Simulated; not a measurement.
Molecular dynamics on a 2×2×2 supercell (32 atoms) of Li3Bi (Fm-3m), relaxed with r2SCAN. Forces come from PBE: a Langevin thermostat at fixed volume, 1700 K, steps of 1 fs. Classical nuclei, no spin polarisation; a few dozen steps show the first response, not equilibrium.

```yaml
crystal:
  lattice:
    - [0.0, 6.7013849596, 6.7013849596]
    - [6.7013849596, 0.0, 6.7013849596]
    - [6.7013849596, 6.7013849596, 0.0]
  atoms:
    - { symbol: Li, position: [0.375, 0.375, 0.375] }
    - { symbol: Li, position: [0.25, 0.25, 0.25] }
    - { symbol: Li, position: [0.125, 0.125, 0.125] }
    - { symbol: Bi, position: [0.0, 0.0, 0.0] }
    - { symbol: Li, position: [0.375, 0.375, 0.875] }
    - { symbol: Li, position: [0.25, 0.25, 0.75] }
    - { symbol: Li, position: [0.125, 0.125, 0.625] }
    - { symbol: Bi, position: [0.0, 0.0, 0.5] }
    - { symbol: Li, position: [0.375, 0.875, 0.375] }
    - { symbol: Li, position: [0.25, 0.75, 0.25] }
    - { symbol: Li, position: [0.125, 0.625, 0.125] }
    - { symbol: Bi, position: [0.0, 0.5, 0.0] }
    - { symbol: Li, position: [0.375, 0.875, 0.875] }
    - { symbol: Li, position: [0.25, 0.75, 0.75] }
    - { symbol: Li, position: [0.125, 0.625, 0.625] }
    - { symbol: Bi, position: [0.0, 0.5, 0.5] }
    - { symbol: Li, position: [0.875, 0.375, 0.375] }
    - { symbol: Li, position: [0.75, 0.25, 0.25] }
    - { symbol: Li, position: [0.625, 0.125, 0.125] }
    - { symbol: Bi, position: [0.5, 0.0, 0.0] }
    - { symbol: Li, position: [0.875, 0.375, 0.875] }
    - { symbol: Li, position: [0.75, 0.25, 0.75] }
    - { symbol: Li, position: [0.625, 0.125, 0.625] }
    - { symbol: Bi, position: [0.5, 0.0, 0.5] }
    - { symbol: Li, position: [0.875, 0.875, 0.375] }
    - { symbol: Li, position: [0.75, 0.75, 0.25] }
    - { symbol: Li, position: [0.625, 0.625, 0.125] }
    - { symbol: Bi, position: [0.5, 0.5, 0.0] }
    - { symbol: Li, position: [0.875, 0.875, 0.875] }
    - { symbol: Li, position: [0.75, 0.75, 0.75] }
    - { symbol: Li, position: [0.625, 0.625, 0.625] }
    - { symbol: Bi, position: [0.5, 0.5, 0.5] }
kpoints:
  mp_grid: { grid: [2, 2, 2] }
hamiltonian:
  xc: pbe
scf:
  occupations: { method: fermi_dirac, width: 0.146 }
md:
  ensemble: nvt_langevin
  temperature: 1700
  timestep: 1.0
  n_steps: 40
  initial_velocities: maxwell_boltzmann
  seed: 8056
```

Command: `dft run input.yaml --threads 4 --pin off --max-ram 4608MiB --backend cpu --events-out ev --progress --plain --runs-dir out`. It ended after 7.6 min on 4 threads of Arm Neoverse N1, on a shared host; peak host memory 2.5 GiB.

```csv
step,t (fs),T (K),free energy F from step 0 (meV/atom),kinetic energy (meV/atom),largest force (eV/Å)
0,0,1647,0.0,212.9,0.00
1,1,1718,0.5,222.1,0.12
2,2,1662,2.1,214.8,0.25
3,3,1594,4.6,206.0,0.38
4,4,1553,7.9,200.7,0.51
5,5,1511,12.1,195.3,0.65
6,6,1479,17.0,191.2,0.78
7,7,1409,22.6,182.2,0.90
8,8,1368,28.8,176.9,1.02
9,9,1316,35.2,170.1,1.12
10,10,1221,41.8,157.8,1.20
11,11,1118,48.4,144.5,1.27
12,12,1061,54.9,137.1,1.33
13,13,1013,61.5,131.0,1.39
14,14,1005,68.3,129.9,1.45
15,15,961,75.2,124.3,1.51
16,16,909,82.0,117.5,1.56
17,17,916,88.4,118.5,1.60
18,18,825,94.2,106.6,1.61
19,19,795,99.5,102.8,1.62
20,20,798,104.2,103.1,1.62
21,21,769,108.5,99.5,1.63
22,22,758,112.3,97.9,1.62
23,23,655,115.4,84.7,1.59
24,24,620,117.9,80.1,1.55
25,25,615,119.7,79.5,1.51
26,26,631,121.1,81.6,1.47
27,27,632,122.1,81.7,1.45
28,28,654,122.5,84.6,1.44
29,29,694,122.3,89.7,1.43
```

The temperature starts at 1647 K, is lowest at step 25 (615 K, 25 fs) and ends at 694 K. The thermostat hasn't had time to restore it. The atoms start on their lattice sites with kinetic energy alone, so much of it first passes into potential energy. By the last step the atoms have moved 0.41 Å in the root mean square, the drift of the whole cell taken out, 0.86 Å at most. The job's limit cut the run after 29 of 40 steps.

Positions (Å) and forces (eV/Å) at step 29:
```
Li   5.286   5.281   5.124    -0.787  -0.269  -0.689
Li   3.873   3.655   3.245    -0.442  -0.093   0.152
Li   1.698   1.956   1.717     0.100  -0.529  -0.228
Bi   0.021   0.045   0.002     0.275  -0.182   0.236
Li   8.572   8.677   5.071    -0.509  -0.677  -0.470
Li   7.067   6.652   3.439     0.263   0.330   0.271
Li   5.602   5.263   2.083    -0.804   0.167  -0.771
Bi   3.342   3.335  -0.026    -0.092   0.574  -0.032
Li   8.256   4.885   8.557     0.633   0.269  -0.610
Li   6.487   3.648   6.337     0.122  -0.529   0.455
Li   4.612   1.406   5.267     0.809   0.173  -0.310
Bi   3.277   0.025   3.334     0.282   0.294  -0.011
Li  11.881   8.191   8.661    -0.113   0.344  -0.469
Li   9.685   6.805   6.677     0.825  -0.435   0.074
Li   8.604   5.274   5.408    -0.673  -0.206  -0.302
Bi   6.617   3.287   3.446     0.569   0.244  -0.091
Li   5.232   8.833   8.087    -0.183  -0.827   0.334
Li   3.534   7.068   6.056    -0.490  -0.278   0.858
Li   1.698   4.510   4.988     0.385   1.301   0.104
Bi   0.092   3.385   3.333    -0.669  -0.690   0.510
Li   8.484  11.729   8.325    -0.037   0.116  -0.265
Li   6.665  10.322   6.701     0.093   0.033  -0.080
Li   4.743   8.715   4.830     0.679   0.042  -0.378
Bi   3.324   6.696   3.356     0.077  -0.566   0.159
Li   8.040   8.439  11.670     0.588  -0.247   0.202
Li   6.810   6.690   9.686    -0.046   0.384   0.302
Li   5.196   4.905   8.595    -0.685   0.163  -0.507
Bi   3.364   3.285   6.713     0.713   0.643   0.474
Li  12.010  11.912  11.572    -0.410  -0.020   0.239
Li   9.670  10.768  10.445     0.133  -0.853  -0.277
Li   8.867   8.154   8.185    -0.956   0.773   0.725
Bi   6.662   6.719   6.732     0.347   0.552   0.392
```
